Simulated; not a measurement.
# HfS (P-6m2): reference runs

How does HfS come out in PBE? The cell is run as given and disturbed.

Everything below comes from runs of the program. Logs are shortened: lines on timing, memory, paths and dates and some standing lists are left out, and cuts for length are marked.

## 1. Starting point

Symmetry: P-6m2, No. 187, hexagonal system. The conventional cell has a = 3.385 Å, b = 3.385 Å, c = 3.429 Å, α = 90.00°, β = 90.00°, γ = 120.00°. Around Hf (site symmetry -6m2) lie 6 S at 2.60 Å. S (site symmetry -6m2) is surrounded by 6 Hf at 2.60 Å.

The cell comes from a database or a generator and needn't be the stable form of this composition.

## 2. Single point, PBE

File input.yaml:

```yaml
crystal:
  lattice:
    - [3.3851959966, 0.0, 0.0]
    - [-1.6925979983, 2.9316657298, 0.0]
    - [0.0, 0.0, 3.42923596]
  atoms:
    - { symbol: Hf, position: [0.0, 0.0, 0.0] }
    - { symbol: S, position: [0.6666666667, 0.3333333333, 0.5] }
kpoints:
  mp_grid: { grid: [9, 9, 8] }
scf:
  occupations: { method: fermi_dirac, width: 0.05 }
hamiltonian:
  xc: pbe
  pseudopotentials: { kind: all_electron, lapw: { basis_error: 0.001 } }
output:
  forces: true
  stress: true
  eigenvalues: true
  populations: true
```

Potentials or basis: all-electron LAPW, scalar-relativistic.

The run is started by

```bash
$ dft run input.yaml --threads 1 --pin off --max-ram 3072MiB --backend cpu --events-out ev --progress --plain --runs-dir out
```

The program printed:

```text
Warning: RAYON_NUM_THREADS=1 ignored (pool sized by the plan → 1); use --threads N
Hf: projections on atomic orbitals take those of the free atom 1s2 2s2 2p6 3s2 3p6 3d10 4s2 4p6 4d10 4f14 5s2 5p6 5d2 6s2, of charge +0.00 (hamiltonian.pseudopotentials.projection_atoms)
S: projections on atomic orbitals take those of the free atom 1s2 2s2 2p6 3s2 3p4, of charge +0.00 (hamiltonian.pseudopotentials.projection_atoms)
LAPW: plane waves up to 7.958 Å⁻¹, error target 1.0e-3 eV per atom; small_component_spin mean_spin; S in spheres of 1.107 Å, 14 of its electrons in bands, Dirac shells []; Hf in spheres of 1.493 Å, 36 of its electrons in bands, Dirac shells [] (how accurate: hamiltonian.pseudopotentials.lapw.basis_error, Limitations)
Engine: dft, x86_64-unknown-linux-gnu
Pseudopotentials: kind: all_electron
Pseudopotential: Hf, LAPW, valence charge 36, lapw/all_electron/scalar/gaussian/Hf, Koelling and Harmon's equation, gaussian nucleus
Pseudopotential: S, LAPW, valence charge 14, lapw/all_electron/scalar/gaussian/S, Koelling and Harmon's equation, gaussian nucleus
Functional definition: PBE
  parameter kappa = 0.804
  parameter beta = 0.06672455060314922
  exchange = pbe_x(kappa = kappa, mu = beta*pi^2/3)
  correlation = pbe_c(beta = beta)
Crystal: 2 atoms, lattice volume = 34.033 Å³
Basis set: ecut = 241.29001302246996 eV, 315 PW (Γ), exchange–correlation at level 2
Bands: 30, of which v1, the nominal top of the filled ones, is band 25 counted from 1 (24 counted from 0)
Symmetry: 12 space group operations
Space group: P-6m2 (ITA 187), of the structure as read, at distance tolerance 3.2e-5 Å
k-points: 60 of 648 (time reversal used)
Non-local potential: Hf, projectors of the file, none
Non-local potential: S, projectors of the file, none
Initial density: superposition of atomic densities (chi_scale 0.1, normalization cell, long waves kept (reshape's long-wave potential 0.00 eV rms))
Initial wavefunctions: plane waves of lowest kinetic energy (no species holds an atomic orbital)
Functional: x = pbe(κ = 0.804, μ = 0.2195149727645171), c = pbe(β = 0.06672455060314922)
iter 1 solved again at ethr=6.41e-4 eV; its pass at ethr=1.00e-1 eV (dr2=3.21e-1 eV) is discarded
SCF iter   1: F=—  HF=-421116.026389 eV  |F-HF|=—  |Δ(HF+E_count)|=         —  Δρ=2.86e-2  dr2=3.21e-1  ethr=6.41e-4  ⟨swp⟩=2.5  Hψ=11433  notcnv=0
preconditioner: auto → Kerker (q_TF=auto, 2.909 Å⁻¹)  [metal: Δε(μ)=0.042 eV  Ē_g=17.408 eV  σ=0.050 eV  W_gap=0.20  n_scr=20 (ndim 8)  ℏωp=34.9 eV  f_vac=0.000  D(μ)=0.13/eV (n_scr^D=0)]
SCF iter   2: F=—  HF=-421115.918504 eV  |F-HF|=—  |Δ(HF+E_count)|=   1.08e-1  Δρ=1.60e-2  dr2=9.58e-2  ethr=6.41e-4  ⟨swp⟩=2.0  Hψ=5534  notcnv=0
SCF iter   3: F=—  HF=-421115.912343 eV  |F-HF|=—  |Δ(HF+E_count)|=   6.16e-3  Δρ=1.14e-2  dr2=5.35e-2  ethr=1.92e-4  ⟨swp⟩=2.0  Hψ=5241  notcnv=0
SCF iter   4: F=—  HF=-421115.904222 eV  |F-HF|=—  |Δ(HF+E_count)|=   8.12e-3  Δρ=5.73e-3  dr2=1.48e-2  ethr=1.07e-4  ⟨swp⟩=2.0  Hψ=5202  notcnv=0
iter 5 solved again at ethr=1.41e-6 eV; its pass at ethr=2.96e-5 eV (dr2=7.04e-4 eV) is discarded
SCF iter   5: F=—  HF=-421115.904400 eV  |F-HF|=—  |Δ(HF+E_count)|=         —  Δρ=1.35e-3  dr2=7.03e-4  ethr=1.41e-6  ⟨swp⟩=2.0  Hψ=9049  notcnv=0
the basis was enlarged: its passes take 779.2 KiB over the memory plan, 1 of 1 planned eigensolver slots
SCF iter   6: F=—  HF=-421115.904504 eV  |F-HF|=—  |Δ(HF+E_count)|=   1.04e-4  Δρ=4.73e-4  dr2=6.98e-5  ethr=1.41e-6  ⟨swp⟩=2.6  Hψ=5272  notcnv=0
SCF iter   7: F=—  HF=-421115.904518 eV  |F-HF|=—  |Δ(HF+E_count)|=   1.44e-5  Δρ=1.74e-4  dr2=1.04e-5  ethr=1.40e-7  ⟨swp⟩=2.8  Hψ=5295  notcnv=0
SCF iter   8: F=—  HF=-421115.904520 eV  |F-HF|=—  |Δ(HF+E_count)|=   1.84e-6  Δρ=3.38e-5  dr2=4.64e-7  ethr=2.09e-8  ⟨swp⟩=3.0  Hψ=5439  notcnv=0
SCF iter   9: F=-421115.904520 eV  HF=-421115.904520 eV  |F-HF|=1.86e-9  |Δ(HF+E_count)|=   1.49e-8  Δρ=1.29e-5  dr2=7.44e-8  ethr=9.28e-10  ⟨swp⟩=2.0  Hψ=5236  notcnv=0
SCF 1 converged in 9 iterations: F = -421115.904520 eV  dr2 = 7.44e-8
SCF converged after 9 iterations
Free energy (F): -421115.904520 eV
Harris-Foulkes:  -421115.904520 eV  (|F-HF|=1.86e-9)
Internal energy: -421115.903494 eV  (E = F + TS)
E sigma→0 (E₀):  -421115.904007 eV
Entropy (-TS):   -0.001026 eV (-0.513 meV/atom)
Fermi energy:    19.366759 eV
--- Per-component energies (eV) ---
  E_band       = -2936.543066
  E_kinetic    = 467391.731771
  E_xc         = -9116.267918
  E_electrostatic = -879391.367347  (all electrons and nuclei)
  E_smearing   = -0.001026  (= −TS)
  E_closure    = 0.000000  (closes the sum)
  E_atoms      = -421101.503471  (free atoms, spherical and without spin; not in F)
  Σ components = -421115.904520   (vs F -421115.904520, Δ=0.00e0)
  Basis errors (estimates in eV, not in F): energy 3.5e-4 per atom: plane waves 3.1e-4 (1.7e-4 summed), levels above the bands 1.1e-58, relativity 3.4e-8, radial functions 4.7e-5, core shells 7.4e-7; eigenvalues (radial functions only) 1.7e-6; not estimated: angular momenta, meshes, grids; target (lapw.basis_error) 1.0e-3; muffin-tin radii S 1.107 Å, Hf 1.493 Å
--- Forces (eV/Å), atoms counted from 1 ---
  atom   1  Hf    -0.00000000     0.00000000     0.00000000
  atom   2  S      0.00000000     0.00000000     0.00000000
  max |Σ_I F_I| component: 6.48e-17 eV/Å
--- Stress (GPa, compression-positive) ---
        2.065871       0.000000      -0.000000
       -0.000000       2.065871      -0.000000
       -0.000000      -0.000000       2.807397
  P = ⅓ Tr σ = 2.3130 GPa (23.130 kbar)
--- Band table (eV; the first three rows and the last of 60) ---
  k-point 0: bands = ["-187.9846", "-182.7224", "-182.7224", "-182.7082", "-182.6960", "-182.6960", "-132.7677", "-132.7531", "-132.7531", "-43.2643", "-12.0209", "-11.7726", "-11.7726", "2.9956", "6.7620", "6.7632", "6.7632", "6.7642", "6.7642", "6.8002", "6.8416", "15.3065", "15.3065", "15.5231", "16.2229", "20.9167", "21.9197", "21.9197", "22.2937", "22.2937"]
  k-point 1: bands = ["-187.9846", "-182.7224", "-182.7224", "-182.7082", "-182.6960", "-182.6960", "-132.7677", "-132.7531", "-132.7531", "-43.2631", "-12.0637", "-11.7691", "-11.7691", "3.1839", "6.7585", "6.7603", "6.7603", "6.7679", "6.7679", "6.7998", "6.8416", "14.0996", "15.3825", "15.3825", "17.4782", "20.7193", "20.7193", "21.3706", "23.2404", "23.2404"]
  k-point 2: bands = ["-187.9846", "-182.7224", "-182.7224", "-182.7082", "-182.6960", "-182.6960", "-132.7677", "-132.7531", "-132.7531", "-43.2602", "-12.1652", "-11.7609", "-11.7609", "3.6827", "6.7521", "6.7547", "6.7547", "6.7755", "6.7755", "6.7974", "6.8417", "12.4010", "15.5601", "15.5601", "19.0201", "19.7446", "19.7446", "22.3544", "22.9061", "22.9061"]
  k-point 59: bands = ["-187.9846", "-182.7224", "-182.7224", "-182.7082", "-182.6960", "-182.6960", "-132.7677", "-132.7531", "-132.7531", "-43.2369", "-12.1902", "-12.0131", "-11.9786", "4.8019", "6.7673", "6.7686", "6.7739", "6.7742", "6.7988", "6.8266", "6.8599", "12.0587", "12.7611", "14.2042", "19.0117", "21.8177", "23.2259", "23.5523", "24.9919", "25.2595"]
--- Löwdin populations: 2 sites ---
  site symbol       q [e]
     0     Hf     71.8039
     1      S     16.0494
  spilling = 0.001668 (of n_electrons = 88.000000)
```

populations.tsv:

```text
# site	symbol	l	j	q
# orbitals = lowdin
# n_electrons = 88.000000
# spilling = 0.001668
# projection_atom_Hf: 1s2 2s2 2p6 3s2 3p6 3d10 4s2 4p6 4d10 4f14 5s2 5p6 5d2 6s2
# projection_atom_S: 1s2 2s2 2p6 3s2 3p4
0	Hf	0_1S	-	2.000000
0	Hf	0_2S	-	1.999988
0	Hf	0_3S	-	1.999852
0	Hf	0_4S	-	1.998453
0	Hf	0_5S	-	1.972668
0	Hf	0_6S	-	0.566877
0	Hf	1_2P	-	6.000000
0	Hf	1_3P	-	5.999999
0	Hf	1_4P	-	5.999943
0	Hf	1_5P	-	5.991512
0	Hf	2_3D	-	10.000000
0	Hf	2_4D	-	9.999966
0	Hf	2_5D	-	3.277623
0	Hf	3_4F	-	13.996977
1	S	0_1S	-	1.999848
1	S	0_2S	-	1.989375
1	S	0_3S	-	1.579190
1	S	1_2P	-	5.998535
1	S	1_3P	-	4.482407
```

Wall time 43 s (1 thread of Intel Xeon at 2.50GHz (Skylake/Cascade Lake), shared host); peak memory 0.35 GiB.

Results:

* Free energy: -421115.9045 eV
* Pressure: 2.3 GPa
* Band gap on the k mesh: none (metal or under the smearing width)

Stress tensor (GPa, compression positive):
```
2.07 0.00 0.00
0.00 2.07 0.00
0.00 0.00 2.81
```

## 3. Equation of state, PBE

Potentials or basis: all-electron LAPW, scalar-relativistic.

No new run: the results of the series are fitted here.

Results:

```yaml
Equilibrium_volume: 17.27 Å³/atom
Bulk_modulus_at_fixed_shape_and_positions: 151 GPa
Pressure_derivative_of_the_bulk_modulus: 4.3
```

Energy against volume, from the lowest point:
| volume (Å³/atom) | energy (meV/atom) |
| --- | --- |
| 15.995 | 50.60 |
| 16.336 | 26.10 |
| 16.676 | 10.05 |
| 17.016 | 1.61 |
| 17.357 | 0.00 |
| 17.697 | 4.55 |
| 18.037 | 14.63 |

Caveat: the cell was scaled at fixed shape and fractional positions, which overstates the stiffness of a crystal with free parameters, most of all of layers and chains. Spin-orbit coupling is left out, which matters for the levels of Hf.

## 4. Single point, PBE (atoms moved at random, drawn with an rms of 0.05 Å)

Changes to input.yaml since step 2:

```diff
@@ -6,4 +6,4 @@
   atoms:
-    - { symbol: Hf, position: [0.0, 0.0, 0.0] }
-    - { symbol: S, position: [0.6666666667, 0.3333333333, 0.5] }
+    - { symbol: Hf, position: [-0.005359, 0.00236, 0.006] }
+    - { symbol: S, position: [0.664835, 0.337169, 0.513923] }
 kpoints:
```

The run is started by

```bash
$ dft run input.yaml --threads 1 --pin off --max-ram 3072MiB --backend cpu --events-out ev --progress --plain --runs-dir out
```

Wall time 3.8 min (1 thread of Intel Xeon at 2.50GHz (Skylake/Cascade Lake), shared host); peak memory 0.81 GiB.

It converged, with:

| Property | Result |
| --- | --- |
| Free energy | -421115.9005 eV |
| Pressure | 2.4 GPa |
| Largest force | 0.273 eV/Å |
| Band gap on the k mesh | none (metal or under the smearing width) |

Forces in eV/Å, atoms in the order of the input:
```
Hf   0.093  0.043  0.253
S   -0.093 -0.043 -0.253
```

Stress tensor (GPa, compression positive):
```
 2.02 -0.23  0.05
-0.23  2.23  0.02
 0.05  0.02  2.89
```

Levels at points of the mesh, in eV from the Fermi level:
```tsv
k point	band 21	band 22	band 23	band 24	band 25	band 26	band 27	band 28	band 29	band 30
(0.00, 0.00, 0.00)	-12.52	-4.07	-4.06	-3.87	-3.11	1.55	2.52	2.57	2.90	2.98
(0.00, 0.00, -0.50)	-12.52	-8.86	-3.64	-3.57	-0.04	-0.02	1.97	2.07	2.19	4.93
```

The run has no spin-orbit coupling, so splittings on Hf are missing.

## 5. Summary

```csv
task,cell,cutoff (eV),basis error allowed,gap on the mesh (eV),pressure (GPa)
single point,as given,241,0.001 eV/atom,none,2.3
equation of state,as given,-,0.0005 eV/atom,-,-
single point,"atoms moved at random, drawn with an rms of 0.05 Å",246,0.001 eV/atom,none,2.4
```

Alike in all rows: level PBE; potentials or basis all-electron LAPW, scalar-relativistic; no spin polarisation; k mesh 9 × 9 × 8; smearing fermi-dirac 0.05 eV.

Caveats: the cell was scaled at fixed shape and fractional positions, which overstates the stiffness of a crystal with free parameters, most of all of layers and chains (some runs).

Compare energies only between runs with the same functional and basis.
